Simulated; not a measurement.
## Fe (P-1): majority and minority states

Geometry: a structure from the Materials Project; nothing is relaxed.

Settings: r²SCAN, 13×12×7 k mesh, Fermi–Dirac smearing of 0.05 eV. LAPW is all-electron LAPW. Site moments are integrated in spheres about the atoms.

The run was typed so:

```yaml
crystal:
  lattice:
    - [2.4153734936, 0.0, 0.0]
    - [1.2012560615, 2.3586740141, 0.0]
    - [0.0072576999, -0.0001609533, 4.2730867543]
  atoms:
    - { symbol: Fe, position: [0.86300463, 0.77051534, 0.7500009], spin: 2.9 }
    - { symbol: Fe, position: [0.13699537, 0.22948466, 0.2499991], spin: 2.9 }
magnetization:
  spin_polarized: true
kpoints:
  mp_grid: { grid: [13, 12, 7] }
scf:
  occupations: { method: fermi_dirac, width: 0.05 }
  lower_state_search: "off"
hamiltonian:
  xc: r2scan
  pseudopotentials: { kind: all_electron, lapw: { basis_error: 0.001 } }
output:
  forces: true
  stress: true
  eigenvalues: false
  populations: true
  dos: { projected: true, de: 0.1, e_range: [-8, 5] }
```

Command: `dft run input.yaml --threads 1 --pin off --max-ram 3072MiB --backend cpu --events-out ev --progress --plain --runs-dir out`

Q: Give the density of states by spin, smoothed by a Gaussian of 0.15 eV.

A: 
| E − E_F (eV) | majority (states/eV/cell) | minority (states/eV/cell) |
| --- | --- | --- |
| -7.00 | 0.13 | 0.12 |
| -6.70 | 0.15 | 0.12 |
| -6.40 | 0.18 | 0.14 |
| -6.10 | 0.26 | 0.16 |
| -5.80 | 0.53 | 0.18 |
| -5.50 | 1.22 | 0.20 |
| -5.20 | 1.77 | 0.22 |
| -4.90 | 1.85 | 0.25 |
| -4.60 | 1.73 | 0.28 |
| -4.30 | 2.05 | 0.34 |
| -4.00 | 2.14 | 0.43 |
| -3.70 | 2.32 | 0.54 |
| -3.40 | 2.62 | 0.62 |
| -3.10 | 2.65 | 0.67 |
| -2.80 | 2.85 | 0.74 |
| -2.50 | 2.30 | 0.85 |
| -2.20 | 2.46 | 1.13 |
| -1.90 | 3.08 | 1.59 |
| -1.60 | 2.51 | 1.91 |
| -1.30 | 1.06 | 1.52 |
| -1.00 | 0.76 | 1.45 |
| -0.70 | 0.38 | 1.37 |
| -0.40 | 0.27 | 1.10 |
| -0.10 | 0.27 | 1.23 |
| 0.20 | 0.29 | 1.19 |
| 0.50 | 0.29 | 1.11 |
| 0.80 | 0.28 | 1.27 |
| 1.10 | 0.27 | 1.38 |
| 1.40 | 0.26 | 1.63 |
| 1.70 | 0.25 | 1.82 |
| 2.00 | 0.24 | 1.68 |
| 2.30 | 0.23 | 2.20 |
| 2.60 | 0.22 | 3.01 |
| 2.90 | 0.21 | 1.92 |
| 3.20 | 0.20 | 1.11 |
| 3.50 | 0.19 | 0.65 |
| 3.80 | 0.19 | 0.46 |
| 4.10 | 0.19 | 0.41 |
| 4.40 | 0.18 | 0.37 |
Site moments (μB): Fe1 2.89, Fe2 2.89. Cell moment 5.54 μB.

Q: How large is the spin polarisation of the states at the Fermi level?

A: (N↑ − N↓)/(N↑ + N↓) = -65 %, from 0.28 and 1.31 states/eV; these are averaged over the run's smearing, not the smoothing of the table, and they move with the mesh.

Löwdin populations of d and f shells (filled inner shells left out):

| shell | up | down |
| --- | --- | --- |
| Fe1 3d | 4.86 | 1.89 |
| Fe2 3d | 4.86 | 1.89 |

The runs typed with the search for lower states off end where their start leads. r²SCAN is known to give itinerant transition metals moments and polarisation energies that are too large. The magnetic state is the one that this cell and start allow. It needn't be the compound's measured order, which may need a larger cell or be absent.

Time and hardware: the run behind this (2 atoms in its input) needed 4.5 min on one thread of Arm Neoverse V1, with a peak memory of 1.7 GiB. The host was shared, so the time is rough. The program was a development build.
